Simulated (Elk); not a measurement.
**Pt: equation of state with LDA**

Pt:

```
Pt
1.0
     2.76067    0.00000    0.00000
    -1.38033    2.39081    0.00000
     0.00000    0.00000    4.79213
Pt
2
Cartesian
  0.0000 1.5939 1.1980
  1.3803 0.7969 3.5941
```

This isn't the form of Pt at room conditions, which is fcc.

| Item | Value |
| --- | --- |
| Program | Elk 11.2.3 (patched build) |
| Task | equation of state |
| Functional | LDA |
| Potentials or basis | APW+lo converged |
| rgkmax | 10 |
| k mesh | 11 × 11 × 6 |
| Occupations | fermi-dirac, width 0.05 eV |
| Spin | no spin polarisation |

```
Equilibrium volume                        : 14.88 Å³/atom (rough: see the caveat)
Bulk modulus at fixed shape and positions : 300 GPa (rough)
```

Energy against volume, from the lowest point:
```tsv
volume (Å³/atom)	energy (meV/atom)
14.866	0.00
15.182	5.58
15.498	22.16
15.815	48.47
16.131	83.18
16.447	125.27
16.763	173.67
```

All runs of the series together: 15 min on 2 threads of Arm Neoverse V2, with other jobs on the host.

Caveat: the minimum lies near or beyond the end of the volumes run; the cell was scaled at fixed shape and fractional positions, which overstates the stiffness of a crystal with free parameters, most of all of layers and chains. Spin-orbit coupling is left out, which matters for the levels of Pt.
